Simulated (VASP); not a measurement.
**LiHg in VASP: the effect of functional**

Crystal: LiHg.

```xyz
2
Lattice="3.2870 0.0000 0.0000 0.0000 3.2870 0.0000 0.0000 0.0000 3.2870" Properties=species:S:1:pos:R:3 pbc="T T T"
Hg    1.6435    1.6435    1.6435
Li    0.0000    0.0000    0.0000
```

Alike in all runs:

```yaml
Program: VASP 6.6.1
Task: relaxation of cell and atoms
Cutoff: 600 eV
k_mesh: 8 × 8 × 8
Occupations: fermi-dirac, width 0.05 eV
Spin: no spin polarisation
```

Each run relaxes the cell or the atoms first.

| functional | potentials or basis | relaxed volume (Å³/atom) |
| --- | --- | --- |
| LDA | VASP PAW LDA potentials, release 64 (Hg, Li_sv) | 16.46 |
| PBE | VASP PAW PBE potentials, release 64 (Hg, Li_sv) | 18.85 |
| PBEsol | VASP PAW PBE potentials, release 64 (Hg, Li_sv) | 17.40 |
| RPBE | VASP PAW PBE potentials, release 64 (Hg, Li_sv) | ? |
| revPBE | VASP PAW PBE potentials, release 64 (Hg, Li_sv) | 19.76 |
| BLYP | VASP PAW PBE potentials, release 64 (Hg, Li_sv) | 20.61 |
| AM05 | VASP PAW PBE potentials, release 64 (Hg, Li_sv) | 17.76 |
| PW91 | VASP PAW PBE potentials, release 64 (Hg, Li_sv) | 18.89 |
| optB88-vdW | VASP PAW PBE potentials, release 64 (Hg, Li_sv) | 18.59 |
| vdW-DF-cx | VASP PAW PBE potentials, release 64 (Hg, Li_sv) | 17.89 |
| rev-vdW-DF2 | VASP PAW PBE potentials, release 64 (Hg, Li_sv) | 18.27 |

**Question.** What does the run with functional RPBE give?

**Answer.** Relaxed volume 20.01 Å³/atom.

Caveats: the cutoff is under 1.25 times the usual one of these potentials, so pressure, stress and relaxed cells hold a basis-set (Pulay) error; the PAW data sets were made with another functional, which shifts forces and pressure a little (some runs); the volume moved by over 15 % at a fixed basis, so the end points are rough (some runs); the relaxation stopped at its first step, so nothing moved (some runs).

Run times: 10 timed runs behind this (inputs of 2 atoms) took 31 s to 3.1 min of wall time each (median 88 s), on one MPI rank of Intel Xeon Platinum 8375C (Ice Lake). For example: AM05 cell relaxation, 31 s; PBEsol cell relaxation, 74 s; RPBE cell relaxation, 88 s; PBE cell relaxation, 89 s; optB88-vdW cell relaxation, 2.7 min; rev-vdW-DF2 cell relaxation, 3.1 min. Launch command: `mpirun -np 1 vasp_std > vasp.out`. This isn't a like-for-like benchmark. The hosts were shared with other jobs, which can slow a run.
